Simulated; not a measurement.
**MgSc: strong compression**

The task here is to estimate one member of a computed series from the others.

Computed with an electronic-structure code (DFT, PBE, PAW with the program's default frozen-core files, scalar-relativistic, unless a step's input says otherwise).

## The starting structure

It takes space group Pm-3m (No. 221, cubic). The conventional cell has a = 3.596 Å, b = 3.596 Å, c = 3.596 Å, α = 90.00°, β = 90.00°, γ = 90.00°. Mg (site symmetry m-3m) has 8 Sc at 3.11 Å as nearest neighbours. Around Sc (site symmetry m-3m) lie 8 Mg at 3.11 Å.

Coordinates:

```cif
data_structure
_symmetry_space_group_name_H-M 'P 1'
_symmetry_Int_Tables_number 1
_cell_length_a 3.5965
_cell_length_b 3.5965
_cell_length_c 3.5965
_cell_angle_alpha 90.000
_cell_angle_beta 90.000
_cell_angle_gamma 90.000
_cell_volume 46.52
loop_
_atom_site_label
_atom_site_type_symbol
_atom_site_fract_x
_atom_site_fract_y
_atom_site_fract_z
_atom_site_occupancy
Mg1 Mg 0.00000 0.00000 0.00000 1
Sc1 Sc 0.50000 0.50000 0.50000 1
```

Whether this phase is the stable one at these pressures isn't tested.

Atoms are numbered in the order of the input: Mg1, Sc2.

The first run:

The input, input.yaml:

```yaml
crystal:
  lattice:
    - [3.59645124, 0.0, 0.0]
    - [0.0, 3.59645124, 0.0]
    - [0.0, 0.0, 3.59645124]
  atoms:
    - { symbol: Mg, position: [0.0, 0.0, 0.0] }
    - { symbol: Sc, position: [0.5, 0.5, 0.5] }
kpoints:
  mp_grid: { grid: [10, 10, 10] }
scf:
  occupations: { method: fermi_dirac, width: 0.05 }
hamiltonian:
  xc: pbe
  pseudopotentials: { kind: paw }
output:
  forces: true
  stress: true
  write_density: true
  write_potential: true
  elf: true
  volumetric_format: npy
relax:
  f_tol: 0.01
  max_steps: 30
```

Launch:

```bash
> dft run input.yaml --threads 1 --pin off --max-ram 2048MiB --backend cpu --events-out ev --progress --plain --runs-dir out
```

Steps of the session up to this table: Atoms relaxed at the given volume, PAW; Volume scaled by 1, PAW; Atoms relaxed at 0.75 of the volume, PAW; Volume scaled by 0.75, PAW; Atoms relaxed at 0.65 of the volume, PAW; Volume scaled by 0.65, PAW; Atoms relaxed at 0.4 of the volume, PAW; Volume scaled by 0.4, PAW.

One of the session's tables, all rows but one given; the rest of the session is left out.

```
method  volume over the first  volume (Å³/atom)  pressure (GPa)
   PAW                      1            23.259            0.08
   PAW                   0.75                 ?               ?
   PAW                   0.65            15.118           44.75
   PAW                    0.4             9.304          207.10
```

**Question.** Estimate the row for PAW, 0.75.

The run gave: volume (Å³/atom): 17.444; pressure (GPa): 23.69. In the column «volume (Å³/atom)» it lies between PAW, 0.65 (15.118) and PAW, 1 (23.259).

To keep in mind: Warnings in the runs' records: stress scf threshold loose.

Time and hardware: 8 timed runs behind this (inputs of 2 atoms) needed 1.7 to 4.5 s of wall time each (median 3.1 s), on one thread of Arm Neoverse V1. The hosts were shared with other jobs. The program was a development build.
